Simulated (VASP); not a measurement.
A run of VASP 6.6.1 is set up as follows.

The input INCAR:

```
SYSTEM = TiNi
ALGO = Normal
EDIFF = 1E-6
ENCUT = 520
GGA = PE
ISIF = 2
ISMEAR = -1
ISPIN = 2
LASPH = .True.
LCHARG = .False.
LDAU = .True.
LDAUJ = 0 0
LDAUL = 2 2
LDAUPRINT = 1
LDAUTYPE = 2
LDAUU = 4 6
LMAXMIX = 4
LORBIT = 11
LREAL = .False.
LWAVE = .False.
MAGMOM = 1 1
NBANDS = 22
NELM = 100
PREC = Accurate
SIGMA = 0.05
```

The input KPOINTS:

```
k-points
0
Gamma
  7 7 7
  0 0 0
```

File POSCAR:

```
TiNi
1.0
    2.9880661300      0.0000000000      0.0000000000
    0.0000000000      2.9880661300      0.0000000000
    0.0000000000      0.0000000000      2.9880661300
Ni Ti
1 1
Direct
    0.0000000000      0.0000000000      0.0000000000
    0.5000000000      0.5000000000      0.5000000000
```

Potentials or basis: VASP PAW PBE potentials, release 64 (Ni, Ti_sv).

Launch:

```bash
$ cat potpaw_PBE.64/Ni/POTCAR potpaw_PBE.64/Ti_sv/POTCAR > POTCAR
$ mpirun -np 1 vasp_std > vasp.out
```

(1) Estimate the site moments.

(2) Estimate the band gap on the k mesh.

(3) Predict the net moment.

## Answers

(1) Ni +0.02; Ti -0.23 μB.

(2) none (metal or under the smearing width).

(3) -0.26 μB per cell.

Caveat: the U is typed as a test and isn't derived for this compound.

Run time: the PBE+U single point behind this (2 atoms in its input) needed 22 s of wall time on one MPI rank of Intel Xeon Platinum 8488C (Sapphire Rapids). The host was shared with other jobs, which can slow a run.
